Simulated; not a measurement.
## Where the states of NbPd$_{3}$ lie

```
Nb Pd
1.0
    -1.95827    1.95827    4.01803
     1.95827   -1.95827    4.01803
     1.95827    1.95827   -4.01803
Nb Pd
1 3
Direct
  0.00000 0.00000 0.00000
  0.50000 0.50000 0.00000
  0.75000 0.25000 0.50000
  0.25000 0.75000 0.50000
```

The cell is the one relaxed in the Materials Project (mp-1135), not relaxed further here; entries there can be hypothetical.

Spin polarisation is left out, and whether a magnetic state lies lower isn't shown here.

All numbers below come from DFT, LDA, all-electron LAPW, scalar-relativistic.

Sampling and basis: a Γ-centred 12×12×12 k mesh, Fermi–Dirac smearing of 0.05 eV, basis error target 1 meV/atom, no spin polarisation.

States per eV and cell, averaged over 0.4 eV, from -7.8 to 5.6 eV, with energies (bin centres) from the Fermi level; empty bins are left out. The partial columns, the largest 5 alone, are projections on Löwdin-orthogonalised atomic shells (those that the program's projection atoms carry: the occupied ones and, for some elements, an empty d or f shell; other empty shells have no column), summed over atoms of an element. Weights on diffuse s and p shells depend on that basis and aren't pure angular character.

```
E (eV)  total  Pd 4d  Nb 4d  Nb 5s  Pd 4s  Pd 4p
  -7.7   0.01   0.00   0.00   0.01   0.00   0.00
  -7.3   0.16   0.00   0.00   0.14   0.01   0.00
  -6.9   0.27   0.01   0.00   0.24   0.01   0.00
  -6.5   0.39   0.02   0.01   0.32   0.01   0.00
  -6.1   0.61   0.10   0.04   0.41   0.02   0.00
  -5.7   2.58   1.46   0.44   0.52   0.03   0.01
  -5.3   6.89   5.00   1.09   0.45   0.04   0.01
  -4.9   8.81   7.17   1.17   0.25   0.03   0.02
  -4.5   6.12   5.25   0.67   0.07   0.01   0.01
  -4.1   6.32   5.57   0.58   0.06   0.00   0.01
  -3.7   7.01   6.16   0.58   0.12   0.00   0.01
  -3.3   7.47   6.63   0.49   0.12   0.00   0.01
  -2.9   9.18   8.01   0.75   0.15   0.00   0.01
  -2.5   6.29   5.35   0.64   0.08   0.00   0.01
  -2.1   7.76   6.63   0.68   0.19   0.00   0.01
  -1.7   4.27   3.47   0.48   0.16   0.00   0.01
  -1.3   5.35   3.86   1.13   0.10   0.00   0.01
  -0.9   4.62   3.12   0.89   0.12   0.00   0.00
  -0.5   2.02   1.00   0.59   0.04   0.00   0.00
  -0.1   1.79   0.51   0.94   0.05   0.00   0.00
   0.3   2.62   0.62   1.63   0.07   0.00   0.00
   0.7   2.93   0.75   1.82   0.06   0.00   0.00
   1.1   4.85   1.31   3.15   0.05   0.00   0.00
   1.5   4.94   1.26   3.22   0.09   0.00   0.00
   1.9   2.39   0.50   1.43   0.12   0.00   0.00
   2.3   2.26   0.33   0.95   0.25   0.00   0.00
   2.7   1.44   0.16   0.40   0.08   0.00   0.00
   3.1   1.15   0.09   0.20   0.04   0.00   0.00
   3.5   1.07   0.07   0.14   0.03   0.00   0.00
   3.9   1.07   0.05   0.10   0.02   0.00   0.00
   4.3   1.33   0.06   0.11   0.06   0.00   0.00
   4.7   1.23   0.05   0.09   0.05   0.00   0.00
   5.1   0.77   0.02   0.06   0.02   0.00   0.00
   5.5   0.63   0.02   0.04   0.01   0.00   0.00
```

Which of the resolved shells contributes most within 0.3 eV of the Fermi level?

Nb 4d, with 56 % of all states there; Pd 4d follows with 27 %.

Where is the centre of the filled Pd 4d states between -14 eV and the top of the filled states?

-3.28 eV from the Fermi level.

Cost: the run behind this (4 atoms in its input) took 6.1 min of wall time on one thread (processor not recorded). The program was a development build.
